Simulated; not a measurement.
**Structures of HgTe: which is lowest?**

Plane-wave DFT with scalar-relativistic PAW potentials, cutoff 500 eV, Γ-centred meshes chosen by cell and gap, Gaussian smearing with energies taken to zero width. Every cell was relaxed (cell and atoms) in a run of its own, within the symmetry of its start. Functional: r2SCAN.

Relaxed structures (starts from databases or built by putting these elements on another compound's sites):
A. P4/mmm, 2 atoms in the computed cell, a = 3.595 Å, c = 4.244 Å; sites (symmetry × multiplicity) Hg 4/mmm × 1, Te 4/mmm × 1; start: built
B. P3_121, 6 atoms in the computed cell, a = 4.675 Å, c = 10.386 Å; sites (symmetry × multiplicity) Hg .2. × 3, Te .2. × 3; start: database
C. F-43m, 2 atoms in the computed cell, a = 6.573 Å; sites (symmetry × multiplicity) Hg -43m × 4, Te -43m × 4; start: database
D. Fm-3m, 2 atoms in the computed cell, a = 6.094 Å; sites (symmetry × multiplicity) Hg m-3m × 4, Te m-3m × 4; start: database
E. Cmcm, 4 atoms in the computed cell, a = 5.907 Å, b = 6.784 Å, c = 5.855 Å; sites (symmetry × multiplicity) Hg m2m × 4, Te m2m × 4; start: database
F. I-4m2, 2 atoms in the computed cell, a = 5.896 Å, c = 3.222 Å; sites (symmetry × multiplicity) Hg -4m2 × 2, Te -4m2 × 2; start: database

Q: Rank them by energy. Could pressure change the order?

A:
| structure | group | E − E(lowest) (meV/atom) | V (Å³/atom) | gap on mesh (eV) |
| --- | --- | --- | --- | --- |
| C | F-43m | 0.0 | 35.49 | 0.00 |
| B | P3_121 | 34 | 32.76 | 0.96 |
| D | Fm-3m | 149 | 28.29 | 0.00 |
| E | Cmcm | 159 | 29.33 | 0.00 |
| F | I-4m2 | 204 | 28.00 | 0.00 |
| A | P4/mmm | 474 | 27.43 | 0.00 |

C is lowest, 34 meV/atom under B. B is denser by 2.73 Å³/atom, so pressure favours it: ΔE/ΔV, with ΔE in eV and 1 eV/Å³ = 160.2 GPa, gives about 2.0 GPa for equal enthalpy if both cells were rigid, a rough figure since the two compress differently. Other structures may lie lower than all of these, and vibrations aren't counted.

Spin-orbit coupling is left out, which matters for the bands of heavy elements.

Run times: 5 of the runs behind this (r2SCAN cell relaxation; inputs of 2 to 6 atoms) took 56 s to 4.2 min of wall time each (median 84 s), on 1 to 2 threads of various AMD EPYC, Arm Neoverse and Intel Xeon processors. Launch command of the longest: `dft run input.yaml --threads 1 --pin off --max-ram 3072MiB --backend cpu --events-out ev --progress --plain --runs-dir out`. The hosts were shared, and the program was a development build.
